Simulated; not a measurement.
An 8-atom cell of NaAsF₆ (R-3) from a materials database, relaxed with r2SCAN. The symmetry is R-3 (No. 148, trigonal); a = 5.154 Å, c = 14.151 Å in the conventional setting, 13.56 Å³ an atom. Na is surrounded by 6 F at 2.29 Å; As is surrounded by 6 F at 1.74 Å; F is surrounded by 1 As at 1.74 Å and 1 Na at 2.29 Å.

```cif
data_structure
_symmetry_space_group_name_H-M 'R-3:H'
_symmetry_Int_Tables_number 148
_cell_length_a 5.1541
_cell_length_b 5.1541
_cell_length_c 14.1510
_cell_angle_alpha 90.000
_cell_angle_beta 90.000
_cell_angle_gamma 120.000
_cell_volume 325.55
loop_
_atom_site_label
_atom_site_type_symbol
_atom_site_symmetry_multiplicity
_atom_site_Wyckoff_symbol
_atom_site_fract_x
_atom_site_fract_y
_atom_site_fract_z
_atom_site_occupancy
Na1 Na 3 b 0.33333 0.66667 0.16667 1
As1 As 3 a 0.00000 0.00000 0.00000 1
F1 F 18 f 0.94715 0.60284 0.26225 1
```

4 runs of the program on this cell differ in the functional (and in the settings that go with it). Levels are in eV from each run's valence top; v1 is the last filled band, c1 the first empty one.

Run A, mean stress +5.4 GPa (compression positive):

| point | v2 | v1 | c1 | c2 |
| --- | --- | --- | --- | --- |
| Γ | -0.06 | -0.06 | 5.81 | 10.51 |
| T | -0.04 | -0.04 | 6.64 | 10.09 |
| H₂ | -0.04 | -0.03 | 6.79 | 11.34 |
| L | -0.05 | -0.02 | 6.67 | 10.57 |

Run B, mean stress 0.0 GPa (compression positive):

| point | v2 | v1 | c1 | c2 |
| --- | --- | --- | --- | --- |
| Γ | -0.07 | -0.07 | 9.07 | 13.81 |
| T | -0.05 | -0.05 | 10.01 | 13.29 |
| H₂ | -0.04 | -0.03 | 10.21 | 14.65 |
| L | -0.05 | -0.02 | 10.05 | 13.81 |

Run C, mean stress 0.0 GPa (compression positive):

| point | v2 | v1 | c1 | c2 |
| --- | --- | --- | --- | --- |
| Γ | -0.06 | -0.06 | 6.68 | 11.44 |
| T | -0.04 | -0.04 | 7.51 | 11.05 |
| H₂ | -0.04 | -0.03 | 7.68 | 12.38 |
| L | -0.05 | -0.02 | 7.55 | 11.57 |

Run D, mean stress 0.0 GPa (compression positive):

| point | v2 | v1 | c1 | c2 |
| --- | --- | --- | --- | --- |
| Γ | -0.07 | -0.07 | 8.29 | 13.02 |
| T | -0.05 | -0.05 | 9.22 | 12.49 |
| H₂ | -0.04 | -0.03 | 9.42 | 13.85 |
| L | -0.05 | -0.02 | 9.26 | 13.01 |

Question: Match the runs to PBE, r2SCAN, HSE06, PBE0.

Answer: A is PBE, B is PBE0, C is r2SCAN, D is HSE06. In order of the gap: PBE 5.81, r2SCAN 6.68, HSE06 8.29, PBE0 9.07 eV.

Calculated for a static, non-magnetic cell.

Spin-orbit coupling is left out.

The stress of a hybrid is loosely converged in these runs.

The meshes of the hybrids are coarse, so their gaps aren't converged to the digits shown.

Wall-clock times with 8 atoms in the input: PBE band structure, 5.6 s; r2SCAN single point, 8.1 s; PBE relaxation, 81 s; r2SCAN relaxation, 91 s; HSE06 single point, 1.7 min; PBE0 single point, 2.2 min. They ran on 4 threads of Arm Neoverse V1. Launch command: `dft run input.yaml --threads 4 --pin off --max-ram 5529MiB --backend cpu --events-out ev --progress --plain --runs-dir out`. Each time covers all that its run computed. The hosts were shared, so the times are rough. The program was a development build.
